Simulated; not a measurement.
This guess for Nb3B2 is about to be relaxed.

```cif
data_structure
_symmetry_space_group_name_H-M 'P 1'
_symmetry_Int_Tables_number 1
_cell_length_a 4.2846
_cell_length_b 4.2846
_cell_length_c 4.0998
_cell_angle_alpha 90.000
_cell_angle_beta 90.000
_cell_angle_gamma 120.000
_cell_volume 65.18
loop_
_atom_site_label
_atom_site_type_symbol
_atom_site_fract_x
_atom_site_fract_y
_atom_site_fract_z
_atom_site_occupancy
Nb1 Nb 0.33333 0.66667 0.50000 1
Nb2 Nb 0.66667 0.33333 0.50000 1
Nb3 Nb 0.00000 0.00000 0.50000 1
B1 B 0.33333 0.66667 0.00000 1
B2 B 0.66667 0.33333 0.00000 1
```

All numbers below come from DFT PBE, scalar-relativistic, plane waves, PAW. Cutoff 420 eV, Gaussian smearing, Γ-centred meshes. Cell and atoms relax first on a coarse mesh and then on a finer one. In between, the cell is made exact in the group found at 0.06 Å. In metals the finer mesh still leaves noise of several meV/atom or more. The steps can't lower the symmetry of their start. No spin polarisation in the relaxation; trial moments died out in a coarse test.

A guess keeps its type if space group and coordination stay and the shape of the cell changes little (axis ratios within about 15 %, angles within 6°); the volume may change.

Task: Does it keep its structure type, or change into something else?

Result: It keeps its type. The symmetry stays P6/mmm (No. 191). The volume per atom grows by 37.5 %, from 13.0 to 17.9 Å³. The shortest distance goes from 2.05 Å (Nb–B) to 2.28 Å (Nb–B). The ratio c/a of the conventional cell changes by a factor of 1.00. Counting neighbours within 15 % of an atom's shortest distance, the start has B 2, Nb 2/6 and the end B 2, Nb 2/6.

Energies over the elements count from the elements' standard structures at the same level, with no fitted energy shifts.

Task: At what energy does it end?

Result: +1.60 eV/atom. A positive value: parting into the elements would lower its energy.

The last run used a 12×12×8 mesh (in the run's order of axes) for its 5-atom cell and Gaussian smearing of 0.10 eV. Symmetry constrained the relaxation, so the result can be a saddle point. Another cell of Nb3B2 relaxed alike, in P4/mbm (a Materials Project cell), lies 2.26 eV/atom lower, so this cell isn't the stable form at this level.

In counts of neighbours, a slash parts the counts of unlike sites.

Wall times, where recorded: PBE single point (2 runs, 5 atoms), 1.1 to 5.7 s each; PBE cell relaxation (3 runs, 5 to 10 atoms), 11 to 86 s each. They ran on one thread of Intel Xeon 6975P-C (Granite Rapids). Launch command: `dft run input.yaml --threads 1 --pin off --max-ram 2560MiB --backend cpu --events-out ev --progress --plain --runs-dir out`. Each time covers all that its run computed. The hosts were shared with other jobs. The program was a development build.
